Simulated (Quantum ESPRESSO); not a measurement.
# GaAs under changes of volume

One of the cells (22.742 Å³/atom); the others are scaled copies at fixed shape and fractional positions:

```xyz
4
Lattice="3.9936 0.0000 0.0000 -1.9968 3.4586 0.0000 0.0000 0.0000 6.5861" Properties=species:S:1:pos:R:3 pbc="T T T"
As    1.9968    1.1529    5.7564
As    0.0000    2.3057    2.4633
Ga    1.9968    1.1529    3.2929
Ga    0.0000    2.3057    6.5860
```

Measurements of this composition are mostly on another form, of space group No. 216.

* Program: Quantum ESPRESSO 7.5
* Functional: r2SCAN
* Potentials or basis: SG15 PBE 1.2
* Cutoff: 1197 eV
* Density cutoff: 4789 eV
* k mesh: 4 × 4 × 2
* Occupations: fermi-dirac, width 0.05 eV
* Spin: no spin polarisation

```csv
volume (Å³/atom),energy over the lowest point (meV/atom),pressure (GPa),gap on the mesh (eV)
21.377,15.95,4.6,0.97
21.832,5.61,2.7,0.88
22.287,0.49,1.0,0.71
22.742,0.00,-0.6,0.54
23.197,?,?,?
23.652,10.82,-3.0,0.24
24.106,20.87,-3.8,0.10
```

What does the run at 23.197 Å³/atom give?

Energy over the lowest point 3.62 meV/atom; pressure -1.9 GPa; gap on the mesh 0.39 eV.

Worked out: A Birch-Murnaghan fit of order 3 (a polynomial in V^(-2/3)) to the other rows has its minimum at 22.56 Å³/atom with B0 = V·E''(V) = 74 GPa and B' = 5.9 at fixed shape and positions, which overstates the stiffness. It gives 3.66 meV/atom at 23.197 Å³/atom, against the run's 3.62, and -dE/dV = -1.9 GPa, against -1.9.

Energies are extrapolated to zero smearing.

Caveats: all runs use coarse meshes; the potentials were made for another functional, which shifts forces and pressure.

Spin-orbit coupling on As, Ga is left out.

Cost: 7 timed runs behind this (r2SCAN single point; inputs of 4 atoms) took 88 s to 1.7 min of wall time each (median 97 s), on 4 MPI ranks of Arm Neoverse V1. Launch command: `OMP_NUM_THREADS=1 mpirun -n 4 pw.x -nk 2 -in pw.in > pw.out`. The hosts were shared with other jobs.
